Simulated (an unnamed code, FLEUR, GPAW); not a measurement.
**PBEsol against LDA over 12 crystals**

Computed band gap (eV) at each level. Gaps hold for the cell as given (a database cell, not always the measured one). They are the smaller of the mesh's gap and, where one was run, the band path's. Brackets give the space group and the cell's volume in Å³ per atom. Not every cell is the stable form of its formula. Spin polarisation and spin-orbit coupling are off unless named.

- PBEsol: GPAW (PAW data sets generated for this functional) for BPO4, CsI, MgSe, SnO2, TiO2, CsBr, Al2O3, HfO2; the unnamed code (all-electron LAPW, scalar-relativistic) for SrC2, CsH, YN; FLEUR (all-electron) for ScF3; cutoffs 600 to 800 eV for plane waves; k meshes of 64 to 729 points
- LDA: GPAW (the program's PAW data sets (release 1.2.1) made for this functional) for BPO4, MgSe, SnO2, TiO2, Al2O3, HfO2; the unnamed code (all-electron LAPW, scalar-relativistic) for SrC2, CsH, YN; FLEUR (all-electron) for ScF3; GPAW (PAW data sets generated for this functional) for CsI; GPAW (the program's PAW data sets (release 1.2.1) made for this functional, newer versions) for CsBr; cutoffs 600 to 800 eV for plane waves; k meshes of 48 to 729 points

| crystal | PBEsol | LDA |
| --- | --- | --- |
| ScF3 (Pm-3m; 16.15) | 6.28 | ? |
| SrC2 (I4/mmm, 3 atoms; 19.09) | 1.81 | 1.77 |
| BPO4 (I-4, 6 atoms; 10.38) | 7.43 | 7.31 |
| CsI (Fm-3m; 59.55) | 3.79 | 3.54 |
| MgSe (F-43m; 26.17) | 2.53 | ? |
| CsH (Fm-3m; 32.40) | 2.15 | 1.95 |
| SnO2 (Pa-3; 11.55) | 0.52 | ? |
| YN (F-43m; 18.57) | 1.94 | 1.95 |
| TiO2 (C2/c, 6 atoms; 11.71) | 2.00 | 1.94 |
| CsBr (Fm-3m; 49.07) | 4.22 | 3.94 |
| Al2O3 (Pnnm, 10 atoms; 13.77) | 3.46 | 3.40 |
| HfO2 (P4_2/mnm, 6 atoms; 12.38) | 3.88 | 3.79 |

Estimate the LDA values left open from the trend in the other rows.

The rows shown shift by -0.09 eV in the median. The runs gave ScF3 6.20; MgSe 2.41; SnO2 0.49 eV. Over all rows, from the values as printed: LDA lies below PBEsol in 11 of 12 crystals, with a median shift of -0.09 eV (-0.28 eV for CsBr to +0.01 eV for YN); a straight line gives LDA ≈ 0.99 × PBEsol - 0.06 eV with a scatter of 0.08 eV. No column holds spin-orbit coupling, which bears on the band edges of CsI, MgSe, CsBr, HfO2. LDA stands for any of its common fits to the electron gas. Columns can differ in potentials, cutoffs, meshes, task and smearing within a row, which adds scatter of its own.

Cost: PBEsol band structure in the unnamed code (3 runs, 2 to 3 atoms), 3.5 to 62 s each on 1 to 2 threads. The times give a sense of scale. The hosts were shared with other jobs. The unnamed code was a development build.
